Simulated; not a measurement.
## BN (P6_3/mmc), symmetry broken, then relaxed

The calculation used DFT PBE+D3(BJ), scalar-relativistic, plane waves, PAW. The runs took a 420 eV cutoff, a Γ-centred 6×6×4 mesh and Gaussian smearing (0.05 eV). No spin polarisation. Energies are free energies at this smearing, counted from the undisturbed cell; pressure is positive in compression.

Zero of the scan (relaxed at this level):

```
B N
1.0
     2.50644   -4.34128    0.00000
     2.50644    4.34128    0.00000
     0.00000    0.00000    6.61685
B N
8 8
Direct
  0.33333 0.16667 0.25000
  0.83333 0.16667 0.25000
  0.33333 0.66667 0.25000
  0.83333 0.66667 0.25000
  0.66667 0.33333 0.75000
  0.16667 0.33333 0.75000
  0.66667 0.83333 0.75000
  0.16667 0.83333 0.75000
  0.33333 0.16667 0.75000
  0.83333 0.16667 0.75000
  0.33333 0.66667 0.75000
  0.83333 0.66667 0.75000
  0.66667 0.33333 0.25000
  0.16667 0.33333 0.25000
  0.66667 0.83333 0.25000
  0.16667 0.83333 0.25000
```

The atoms are displaced (Å, in the unstrained cell):

| atom | ux | uy | uz |
| --- | --- | --- | --- |
| B1 | 0.006 | -0.013 | -0.067 |
| B2 | -0.011 | 0.018 | -0.017 |
| B3 | 0.010 | 0.043 | 0.003 |
| B4 | 0.036 | -0.044 | 0.025 |
| B5 | -0.051 | 0.034 | 0.001 |
| B6 | 0.080 | 0.014 | 0.115 |
| B7 | 0.024 | 0.026 | 0.036 |
| B8 | -0.048 | 0.072 | -0.037 |
| N9 | -0.091 | -0.070 | -0.001 |
| N10 | 0.038 | 0.017 | -0.075 |
| N11 | -0.110 | -0.036 | 0.029 |
| N12 | -0.049 | 0.019 | 0.027 |
| N13 | 0.036 | 0.017 | -0.011 |
| N14 | 0.038 | -0.101 | 0.047 |
| N15 | 0.043 | -0.005 | -0.056 |
| N16 | 0.049 | 0.009 | -0.019 |

The atoms are then relaxed in that fixed cell.

Q: Does the relaxation return to the undisturbed structure?

A: Yes (up to a choice of domain or origin): same space group and volume, and an energy 0.0 meV/atom from it. The disturbance itself cost 136.4 meV/atom. The final space group reads P6_3/mmc (tolerance 0.05 Å) and the volume changes by 0.00 %.

Final structure:

```yaml
crystal:
  lattice:
    - [2.50644, -4.34128, 0.00000]
    - [2.50644, 4.34128, 0.00000]
    - [0.00000, 0.00000, 6.61685]
  atoms:
    - { symbol: B, position: [0.33314, 0.16520, 0.25007] }
    - { symbol: B, position: [0.83314, 0.16520, 0.25007] }
    - { symbol: B, position: [0.33314, 0.66520, 0.25007] }
    - { symbol: B, position: [0.83314, 0.66520, 0.25007] }
    - { symbol: B, position: [0.66686, 0.33479, 0.74993] }
    - { symbol: B, position: [0.16686, 0.33480, 0.74993] }
    - { symbol: B, position: [0.66687, 0.83480, 0.74992] }
    - { symbol: B, position: [0.16686, 0.83480, 0.74993] }
    - { symbol: N, position: [0.33352, 0.16813, 0.74994] }
    - { symbol: N, position: [0.83352, 0.16813, 0.74993] }
    - { symbol: N, position: [0.33353, 0.66813, 0.74992] }
    - { symbol: N, position: [0.83353, 0.66812, 0.74993] }
    - { symbol: N, position: [0.66647, 0.33187, 0.25007] }
    - { symbol: N, position: [0.16647, 0.33187, 0.25008] }
    - { symbol: N, position: [0.66647, 0.83187, 0.25007] }
    - { symbol: N, position: [0.16647, 0.83187, 0.25007] }
```

The relaxation, step by step (energy from the first step):

| step | ΔE (meV/atom) | largest force component (eV/Å) | pressure (GPa) |
| --- | --- | --- | --- |
| 1 | 0.0 | 9.758 | n/a |
| 2 | -101.4 | 3.929 | n/a |
| 3 | -136.4 | 0.057 | n/a |
| 4 | -136.4 | 0.058 | n/a |
| 5 | -136.4 | 0.001 | n/a |
| 6 | -136.4 | 0.001 | n/a |

Cost: 3 runs of about 3.2 core-minutes in all, on Intel Xeon Platinum 8488C (Sapphire Rapids) (shared hosts).